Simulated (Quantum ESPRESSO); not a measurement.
# MnAu in Quantum ESPRESSO: the effect of Hubbard term

The system is MnAu.

```
CELL_PARAMETERS angstrom
3.18872 0.00000 0.00000
0.00000 3.18872 0.00000
0.00000 0.00000 3.30986
ATOMIC_POSITIONS crystal
Au 0.00000 0.00000 0.00000
Mn 0.50000 0.50000 0.50000
```

The cell comes from a database or a generator and needn't be the stable form of this composition.

Alike in all runs:

- Program: Quantum ESPRESSO 7.5
- Task: single point
- Functional: PBEsol
- Potentials or basis: GBRV 1.5 PBEsol
- Cutoff: 612 eV
- Density cutoff: 4898 eV
- k mesh: 8 × 8 × 8
- Occupations: fermi-dirac, width 0.05 eV
- Spin: collinear spin, ferromagnetic start
- Starting moments: [0.0, 4.0] μB
- Hubbard projectors: ortho-atomic
- Mixing beta: 0.3
- Most SCF iterations: 120
- SCF threshold: 4e-10 Ry

| Hubbard term | pressure (GPa) | moment (μB) |
| --- | --- | --- |
| none | -7.9 | 4.14 |
| Au d U = 1 eV, Mn d U = 1 eV | -4.4 | 4.32 |
| Au d U = 2 eV, Mn d U = 2 eV | -1.4 | 4.46 |
| Au d U = 3 eV, Mn d U = 3 eV | 1.8 | 4.59 |
| Au d U = 4 eV, Mn d U = 4 eV | 4.5 | 4.68 |
| Au d U = 5 eV, Mn d U = 5 eV | ? | ? |
| Au d U = 6 eV, Mn d U = 6 eV | 9.0 | 4.78 |
| Au d U = 8 eV, Mn d U = 8 eV | 12.8 | 4.85 |

Task: What does the run with Hubbard term Au d U = 5 eV, Mn d U = 5 eV give?

Result: Pressure 6.9 GPa; moment 4.74 μB.

Worked out: A parabola through the other rows of the pressure, of slope 2.34 GPa per eV there, gives 6.9 GPa, against the run's 6.9. A parabola through the other rows of the moment, of slope 0.0635 μB per eV there, gives 4.75 μB, against the run's 4.74.

Caveats: the U is typed as a test and isn't derived for this compound (some runs).

Wall time of the runs with 2 atoms in the input: PBEsol single point, 33 s; PBEsol+U single point (7 runs), 34 to 40 s each. They ran on 2 MPI ranks of Arm Neoverse V2. This isn't a like-for-like benchmark. The hosts were shared, so the times are rough.
